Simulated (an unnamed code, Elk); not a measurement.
# Do two all-electron codes agree on SrTl?

```
Sr Tl
1.0
     4.03200    0.00000    0.00000
     0.00000    4.03200    0.00000
     0.00000    0.00000    4.03200
Sr Tl
1 1
Direct
  0.00000 0.00000 0.00000
  0.50000 0.50000 0.50000
```

Atoms are numbered in the order listed.

Conventional cell: a = 4.032 Å, b = 4.032 Å, c = 4.032 Å, α = 90.00°, β = 90.00°, γ = 90.00°. Around Sr (atom 1) lie 8 Tl at 3.49 Å. Tl (atom 2) has 8 Sr at 3.49 Å as nearest neighbours.

The cell is COD entry 1540774, as deposited and not checked against the literature; nothing was relaxed. It is an old determination, and later ones may differ.

Spin–orbit coupling is left out, though it moves levels of the heavy atoms by tenths of an eV or more.

Methods: DFT, PBE, all-electron LAPW, scalar-relativistic (unnamed code); DFT, PBE, all-electron APW+lo, Dirac cores, scalar-relativistic bands (Elk 11.2.3 with local patches).

For LAPW: a Γ-centred 8×8×8 k mesh, Fermi–Dirac smearing of 0.05 eV, basis error target 0.5 meV/atom, no spin polarisation. Elk uses a Γ-centred 7×7×7 k mesh, Fermi–Dirac smearing of 0.0816 eV, R·Kmax = 8 on the mean sphere radius, lmax = 10; local orbitals for empty d or f shells were added to the species files.

Levels are in eV from the Fermi level of each run, named by the unnamed code's filling and matched by band index.

```
                                         quantity  unnamed      Elk  difference
third level below zero at X (0.000, 0.500, 0.000)  -11.309  -11.274      +0.035
  highest filled level at X (0.000, 0.500, 0.000)   -2.967   -2.938      +0.029
    lowest empty level at X (0.000, 0.500, 0.000)    1.623    1.657      +0.034
     third empty level at X (0.000, 0.500, 0.000)    1.636    1.661      +0.025
third level below zero at Γ (0.000, 0.000, 0.000)  -11.347  -11.312      +0.035
  highest filled level at Γ (0.000, 0.000, 0.000)   -7.878   -7.852      +0.026
    lowest empty level at Γ (0.000, 0.000, 0.000)    1.248    1.287      +0.039
     third empty level at Γ (0.000, 0.000, 0.000)    2.887    2.917      +0.030
third level below zero at M (0.500, 0.500, 0.000)   -5.943   -5.923      +0.020
  highest filled level at M (0.500, 0.500, 0.000)   -0.820   -0.788      +0.032
    lowest empty level at M (0.500, 0.500, 0.000)    0.981    1.013      +0.032
     third empty level at M (0.500, 0.500, 0.000)    3.734    3.756      +0.022
```

How closely do the listed levels (all under 8 eV) agree, and where least?

On average within 30 meV; the largest difference is 39 meV, for the lowest empty level at Γ (0.000, 0.000, 0.000). Mesh, smearing or basis can differ between the runs, so the differences give a measure of numerical error and don't rank the programs.

Wall times with 2 atoms in the input: unnamed code, 41 s on one thread of Intel Xeon Platinum 8175M (Skylake/Cascade Lake). Time covers all that its run computed. The hosts were shared, so the times are rough. The unnamed code was a development build.
